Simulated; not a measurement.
Runs of the program on CaIn. Symmetry: Pm-3m, No. 221, cubic system. Conventional cell: a = 3.843 Å, b = 3.843 Å, c = 3.843 Å, α = 90.00°, β = 90.00°, γ = 90.00°. Around In (site symmetry m-3m) lie 8 Ca at 3.33 Å. Around Ca (site symmetry m-3m) lie 8 In at 3.33 Å. The cell comes from a database or a generator and needn't be the stable form of this composition.

| task | level | potentials or basis | spin | cell | k mesh | cutoff (eV) | pressure (GPa) | relaxed volume (Å³/atom) |
| --- | --- | --- | --- | --- | --- | --- | --- | --- |
| band structure | PBEsol | all-electron LAPW, scalar-relativistic | off | as given | 7 × 7 × 7 | 146 | (a) | - |
| relaxation of cell and atoms | PBE | all-electron LAPW, scalar-relativistic | off | relaxed | 5 × 5 × 5 | - | 0.0 | 29.44 |
| band structure | LDA | all-electron LAPW, scalar-relativistic | off | as given | 7 × 7 × 7 | 146 | -3.3 | - |
| relaxation of cell and atoms | PBE | all-electron LAPW, relativistic spinors | SOC, no magnetisation | relaxed | 5 × 5 × 5 | - | 0.0 | 29.40 |

Alike in all rows: smearing fermi-dirac 0.05 eV; basis error allowed 0.001 eV/atom.

Q: Estimate the missing entries.

A: (a) -1.4.

Caveats: the k mesh is thin for a metal, which can move the energy by tens of meV per atom (some runs).

Wall times with 2 atoms in the input: PBE cell relaxation, 7 s; LDA band structure, 7.4 s; PBEsol band structure, 8.1 s; PBE cell relaxation with spin-orbit coupling, 53 s. They ran on one thread of Arm Neoverse V1. The times give a sense of scale, and aren't a controlled comparison. The hosts were shared with other jobs. The program was a development build.
